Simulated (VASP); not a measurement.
## MgRh2O4: electric field gradients with PBE

Crystal: MgRh2O4.

```
CELL_PARAMETERS angstrom
0.00000 4.26500 4.26500
4.26500 0.00000 4.26500
4.26500 4.26500 0.00000
ATOMIC_POSITIONS crystal
Mg 0.50000 0.50000 0.50000
Mg 0.75000 0.75000 0.75000
Rh 0.12500 0.12500 0.12500
Rh 0.62500 0.12500 0.12500
Rh 0.12500 0.12500 0.62500
Rh 0.12500 0.62500 0.12500
O 0.88468 0.88468 0.88468
O 0.90405 0.36532 0.36532
O 0.88468 0.88468 0.34595
O 0.36532 0.90405 0.36532
O 0.34595 0.88468 0.88468
O 0.36532 0.36532 0.36532
O 0.88468 0.34595 0.88468
O 0.36532 0.36532 0.90405
```

The cell comes from a database or a generator and needn't be the stable form of this composition.

| Quantity | Value |
| --- | --- |
| Program | VASP 6.6.1 |
| Task | electric field gradients |
| Functional | PBE |
| Potentials or basis | VASP PAW PBE potentials, release 64 (Mg, Rh_pv, O) |
| Cutoff | 520 eV |
| k mesh | 4 × 4 × 4 |
| Occupations | gaussian, width 0.01 eV |
| Spin | no spin polarisation |
| Dipole correction | no |
| Further INCAR settings | ALGO = Normal; EDIFF = 1e-08; NBANDS = 69 |

```yaml
Pressure: 6.0 GPa
Largest_force: 0.020 eV/Å
Band_gap_on_the_k_mesh: 1.13 eV, direct
```

Forces in eV/Å, atoms in the order of the input:
```
Mg   0.000  0.000  0.000
Mg   0.000  0.000  0.000
Rh   0.000  0.000  0.000
Rh   0.000  0.000  0.000
Rh   0.000  0.000  0.000
Rh   0.000  0.000  0.000
O   -0.012 -0.012 -0.012
O    0.012 -0.012 -0.012
O    0.012  0.012 -0.012
O   -0.012  0.012 -0.012
O   -0.012  0.012  0.012
O    0.012  0.012  0.012
O    0.012 -0.012  0.012
O   -0.012 -0.012  0.012
```

Levels at points of the mesh, in eV from the valence-band top:
```csv
k point,band 52,band 53,band 54,band 55,band 56,band 57,band 58,band 59,band 60,band 61
"(0.00, 0.00, 0.00)",-0.43,-0.43,-0.09,-0.09,-0.09,2.46,2.46,2.46,2.53,2.53
"(0.50, 0.00, 0.00)",-0.55,-0.43,-0.19,-0.19,-0.18,2.08,2.08,2.12,2.12,2.14
"(0.50, 0.50, 0.00)",-0.30,-0.29,-0.29,0.00,0.00,1.13,1.13,1.74,1.74,2.45
```

Electric field gradients, principal values (V/Å²):
| atom | Vxx | Vyy | Vzz |
| --- | --- | --- | --- |
| 1 Mg | 0.000 | 0.000 | 0.000 |
| 2 Mg | 0.000 | 0.000 | 0.000 |
| 3 Rh | 19.068 | 19.068 | -38.135 |
| 4 Rh | 19.063 | 19.069 | -38.132 |
| 5 Rh | 19.063 | 19.069 | -38.132 |
| 6 Rh | 19.063 | 19.069 | -38.132 |
| 7 O | 10.189 | 10.189 | -20.378 |
| 8 O | 10.184 | 10.190 | -20.374 |
| 9 O | 10.184 | 10.190 | -20.374 |
| 10 O | 10.184 | 10.190 | -20.374 |
| 11 O | 10.184 | 10.190 | -20.374 |
| 12 O | 10.189 | 10.189 | -20.378 |
| 13 O | 10.184 | 10.190 | -20.374 |
| 14 O | 10.184 | 10.190 | -20.374 |

Wall time 74 s on 1 thread of Intel(R) Xeon(R) 6975P-C (Granite Rapids), with other jobs on the host, peak memory 0.35 GiB.

A k mesh can miss the band edges. PBE gaps usually lie below the measured ones, often by a third to a half.
